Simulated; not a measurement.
# TiPd: strain energy, fitted

TiPd, Pm-3m, a = 3.155 Å. The structure is a COD entry; whether it is the stable form wasn't checked. The program: r2SCAN, PAW, 500 eV, Γ-centred 16×16×16 mesh on 2 atoms, Gaussian smearing 0.10 eV; no spin polarisation. Series: strain along c alone, the other axes held, atoms fixed by symmetry; x is the strain in per cent. y is the free energy over the unstrained cell, V0 = 15.708 Å³/atom.

| x (%) | y (meV/atom) |
| --- | --- |
| -4.5 | 13.89 |
| -3.0 | 6.06 |
| -1.5 | 1.54 |
| 0.0 | 0.00 |
| 1.5 | 1.57 |
| 3.0 | ? |
| 4.5 | 14.34 |

Problem. Fit y = c2 x² + c3 x³ to the other rows, turn c2 into a modulus, and predict the missing energy.

Solution. Least squares on the rows shown. y = 0.6956 x² + 0.002679 x³. In eV per unit strain² c2 is 6.956; this is C33 with relaxed ions (E = ½ C33 V0 ε²): 2 × 6.956 × 160.2 / (15.708) = 142 GPa. At x = 3.0 the fit asked for gives 6.33 meV/atom. The run gave 6.45 meV/atom, so the fit is 0.12 meV/atom too low, within twice the rms miss on the fitted rows (0.06 meV/atom).

Cost: 7 of the runs behind this (r2SCAN single point; inputs of 2 atoms) needed 11 to 37 s of wall time each (median 26 s), on one thread of Arm Neoverse V1. The hosts were shared, so the times are rough. The program was a development build.
